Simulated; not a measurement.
# CaF₂ (Pnma)

The calculation used an electronic-structure code, DFT PBE, scalar-relativistic, plane waves, PAW.

Cutoff 420 eV; k points 4×6×4 on the computed 12-atom cell (Γ-centred); Gaussian smearing, width 0.02 eV; no spin polarisation.

The structure is relaxed at this level of theory with its symmetry kept. This form isn't the usual stable structure of the compound.

```cif
data_structure
_symmetry_space_group_name_H-M 'Pnma'
_symmetry_Int_Tables_number 62
_cell_length_a 6.0072
_cell_length_b 3.6473
_cell_length_c 7.0802
_cell_angle_alpha 90.000
_cell_angle_beta 90.000
_cell_angle_gamma 90.000
_cell_volume 155.13
loop_
_atom_site_label
_atom_site_type_symbol
_atom_site_symmetry_multiplicity
_atom_site_Wyckoff_symbol
_atom_site_fract_x
_atom_site_fract_y
_atom_site_fract_z
_atom_site_occupancy
Ca1 Ca 4 c 0.25209 0.25000 0.89604 1
F1 F 4 c 0.48650 0.25000 0.15936 1
F2 F 4 c 0.64092 0.75000 0.42130 1
```

Question: Formation energy from the elements' standard states (uncorrected)?

Answer: -3.869 eV/atom.

Question: Kohn–Sham band gap?

Answer: 7.47 eV, direct at Γ.

Question: Löwdin character of the top 1 eV of the valence band?

Answer: F 2p 98 %.

Question: Electron masses at the edge by Cartesian direction of the standard setting (m_e; degenerate bands sorted by energy; no spin-orbit coupling)?

Answer: x: 0.52; y: 0.53; z: 0.55.

Question: Hole masses at the edge by Cartesian direction of the standard setting (m_e; degenerate bands sorted by energy; no spin-orbit coupling)?

Answer: x: 10; y: 4.0; z: 1.1.

Question: Bulk modulus?

Answer: 61 GPa.

Question: Its pressure derivative?

Answer: 7.3.

Question: Electronic dielectric constant xx, yy, zz of the standard setting (independent particles)?

Answer: 2.5, 2.5, 2.5.

Cost: 12 runs of about 28 core-minutes in all, on Arm Neoverse V1 (shared hosts).